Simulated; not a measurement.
**ScF3 under changes of volume**

One of the cells (16.150 Å³/atom); the others are scaled copies at fixed shape and fractional positions:

```
Sc F
1.0
     4.01245    0.00000    0.00000
     0.00000    4.01245    0.00000
     0.00000    0.00000    4.01245
Sc F
1 3
Cartesian
  0.0000 0.0000 0.0000
  0.0000 0.0000 2.0062
  0.0000 2.0062 0.0000
  2.0062 0.0000 0.0000
```

* Program: an electronic-structure code
* Functional: PBEsol
* Dispersion: D4
* Potentials or basis: all-electron LAPW, scalar-relativistic
* Cutoff: 355 eV (chosen from the basis error)
* Basis error allowed: 0.002 eV/atom
* k mesh: 7 × 7 × 7
* Occupations: fixed
* Spin: no spin polarisation
* Hubbard terms: Sc d U = 4.5 eV

```tsv
volume (Å³/atom)	energy over the lowest point (meV/atom)	pressure (GPa)	gap on the mesh (eV)
15.181	?	?	?
15.504	29.45	8.1	7.64
15.827	15.55	5.7	7.53
16.150	6.30	3.5	7.42
16.473	1.26	1.5	7.31
16.796	0.00	-0.2	7.20
17.119	2.15	-1.9	7.10
```

Task: What does the run at 15.181 Å³/atom give?

Result: Energy over the lowest point 48.53 meV/atom; pressure 10.8 GPa; gap on the mesh 7.75 eV.

Worked out: A Birch-Murnaghan fit of order 3 (a polynomial in V^(-2/3)) to the other rows has its minimum at 16.75 Å³/atom with B0 = V·E''(V) = 89 GPa and B' = 4.4. It gives 48.53 meV/atom at 15.181 Å³/atom, against the run's 48.53, and -dE/dV = 10.8 GPa, against 10.8. A straight line through the other rows of the gap, of slope -5.48 eV per unit of ln V, extrapolates to 7.76 eV, against the run's 7.75.

Energies are extrapolated to zero smearing.

Caveats: U is the effective U less J, on atomic orbitals that reach past the spheres; an odd mesh through Γ misses points on the zone boundary, where band edges often lie.

Cost: 7 timed runs behind this (PBEsol+D4+U single point; inputs of 4 atoms) took 4 to 4.3 s of wall time each (median 4.2 s), on 2 threads of Intel Xeon 6975P-C (Granite Rapids). Launch command: `dft run input.yaml --threads 2 --pin off --max-ram 6144MiB --backend cpu --events-out ev --progress --plain --runs-dir out`. The hosts were shared, so the times are rough. The program was a development build.
